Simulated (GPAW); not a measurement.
MnI2:

```
I Mn
1.0
     4.16000    0.00000    0.00000
    -2.08000    3.60267    0.00000
     0.00000    0.00000    6.82000
I Mn
2 1
Direct
  0.66667 0.33333 0.75000
  0.33333 0.66667 0.25000
  0.00000 0.00000 0.00000
```

Base run:

* Program: GPAW 26.7.0
* Functional: PBEsol
* Potentials or basis: PAW data sets generated in the run's folder for this functional
* Cutoff: 600 eV
* Basis: pw
* k mesh: 6 × 6 × 3
* Occupations: fermi-dirac, width 0.05 eV
* Spin: collinear spin, ferromagnetic start
* Starting moments: [0.0, 0.0, 4.0] μB
* Hubbard terms: Mn d U = 4 eV

Its results: band gap on the k mesh 2.69 eV, indirect (least direct gap 2.82 eV); pressure -0.9 GPa; net moment 5.00 μB per cell; site moments I +0.03; Mn +4.51 μB; largest force 0.272 eV/Å.

**Question.** The run is repeated on the same cell with these changes: hubbard terms from Mn d U = 4 eV to Mn d U = 2 eV. What comes out?

**Answer.** Band gap on the k mesh 2.01 eV, indirect (least direct gap 2.13 eV); pressure -1.6 GPa; net moment 5.00 μB per cell; site moments I +0.05; Mn +4.41 μB; largest force 0.387 eV/Å.

Caveats: spin-orbit coupling is left out, which moves the levels of the heavy elements; the cell's inner coordinates are idealised or old, which leaves forces on the atoms; this functional lacks dispersion, which binds the layers, so the pressure and a relaxed spacing across them are unreliable.

A k mesh can miss the band edges.

Timing: two timed runs behind this (PBEsol+U band structure; inputs of 3 atoms) took 3.9 min of wall time each, on one thread of Arm Neoverse V1. The hosts were shared with other jobs, which can slow a run.
